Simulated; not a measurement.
Te2Pd (Merenskyite) under changes of volume

One of the cells (24.111 Å³/atom); the others are scaled copies at fixed shape and fractional positions:

```
Te Pd
1.0
     4.03650    0.00000    0.00000
    -2.01825    3.49571    0.00000
     0.00000    0.00000    5.12620
Te Pd
2 1
Direct
  0.66667 0.33333 0.75000
  0.33333 0.66667 0.25000
  0.00000 0.00000 0.00000
```

| Property | Result |
| --- | --- |
| Program | unnamed code |
| Functional | PBE |
| Potentials or basis | built-in PAW |
| Cutoff | 420 eV (not typed: the program's choice for these potentials) |
| k mesh | 8 × 8 × 5 |
| Occupations | fermi-dirac, width 0.05 eV |
| Spin | no spin polarisation |

```tsv
volume (Å³/atom)	energy over the lowest point (meV/atom)	pressure (GPa)	largest force (eV/Å)
22.664	130.98	14.8	1.628
23.147	90.97	11.8	1.379
23.629	59.31	9.2	1.151
24.111	35.14	6.9	0.943
24.593	?	?	?
25.075	6.15	2.9	0.578
25.558	0.00	1.2	0.418
```

Problem. What does the run at 24.593 Å³/atom give?

Solution. Energy over the lowest point 17.65 meV/atom; pressure 4.8 GPa; largest force 0.752 eV/Å.

Worked out: A Birch-Murnaghan fit of order 3 (a polynomial in V^(-2/3)) to the other rows has its minimum at 25.93 Å³/atom, just outside them, with B0 = V·E''(V) = 79 GPa and B' = 4.8 at fixed shape and positions, which overstates the stiffness. It gives 17.65 meV/atom at 24.593 Å³/atom, against the run's 17.65, and -dE/dV = 4.8 GPa, against 4.8.

Energies are extrapolated to zero smearing.

Caveats: the cell's inner coordinates are idealised or old, which leaves forces on the atoms.

Time and hardware: 7 timed runs behind this (PBE single point; inputs of 3 atoms) took 2.2 to 2.9 s of wall time each (median 2.3 s), on 2 threads of Arm Neoverse V1. Launch command: `dft run input.yaml --threads 2 --pin off --max-ram 5120MiB --backend cpu --events-out ev --progress --plain --runs-dir out`. The hosts were shared with other jobs. The program was a development build.
